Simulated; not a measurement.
## AgI, one cell by several methods

```yaml
crystal:
  lattice:
    - [4.58000, 0.04580, 0.04580]
    - [-2.25034, 3.94350, 0.01676]
    - [0.07510, 0.07510, 7.51000]
  atoms:
    - { symbol: Ag, position: [0.33333, 0.66667, 0.00000] }
    - { symbol: Ag, position: [0.66667, 0.33333, 0.50000] }
    - { symbol: I, position: [0.33333, 0.66667, 0.37500] }
    - { symbol: I, position: [0.66667, 0.33333, 0.87500] }
```

Atoms are numbered in the order listed.

The cell is COD entry 1011050, as deposited and not checked against the literature; nothing was relaxed. It is an old determination, and later ones may differ. The listed cell was then made from it by scaling, straining or moving an atom.

No spin–orbit coupling, which matters for the heavy atoms here.

Methods: DFT, PBE, PAW with the program's default frozen-core files, scalar-relativistic; DFT, PBE, all-electron PAW with datasets made for the crystal, scalar-relativistic; DFT, PBE, all-electron LAPW, scalar-relativistic.

For PAW: a Γ-centred 8×8×4 k mesh, Fermi–Dirac smearing of 0.01 eV, cutoff 420 eV, no spin polarisation. The crystal-made all-electron datasets (AE datasets) take a cutoff of 240 eV at this cell. LAPW targets a basis error of 0.5 meV/atom. The runs share mesh, smearing and spin set-up. Plane-wave (PAW) pressures include the program's estimate of the Pulay term.

Stress and pressure are positive in compression.

The change that made this cell: equal xy, yz and zx engineering shear strains of +2 %.

No spin–orbit coupling: at heavy atoms the gradients can be off by tens of per cent for that reason.

| quantity | PAW | AE datasets | LAPW |
| --- | --- | --- | --- |
| pressure (GPa) | 2.05 | 2.06 | 2.06 |
| stress xx (GPa) | 2.11 | 2.12 | 2.12 |
| stress zz (GPa) | 1.94 | 1.95 | 1.95 |
| stress yz (GPa) | -0.21 | -0.21 | -0.21 |
| stress xz (GPa) | -0.21 | -0.21 | -0.21 |
| stress xy (GPa) | -0.39 | -0.39 | -0.39 |
| force on Ag1, x (eV/Å) | -0.126 | -0.127 | -0.127 |
| force on Ag2, y (eV/Å) | -0.053 | -0.053 | -0.053 |
| force on I3, y (eV/Å) | 0.053 | 0.053 | 0.053 |
| force on I4, x (eV/Å) | 0.142 | 0.143 | 0.143 |
| band gap (eV) | 1.338 | 1.339 | 1.339 |
| field gradient Vzz at Ag2 (10²¹ V/m²) | -0.67 | -0.66 | – |
| field gradient Vzz at I3 (10²¹ V/m²) | 2.25 | 2.25 | – |
| field gradient Vzz at I4 (10²¹ V/m²) | 1.05 | 1.05 | – |

PAW's pressure differs from the LAPW value by about 0.01 GPa or less.

Timing: 3 timed runs behind this (inputs of 4 atoms) took 33 s to 4.8 min of wall time each, on one thread of Intel Xeon 6975P-C (Granite Rapids). Launch command: `dft run input.yaml --threads 1 --pin off --max-ram 4096MiB --backend cpu --events-out ev --progress --plain --runs-dir out`. The hosts were shared with other jobs. The program was a development build.
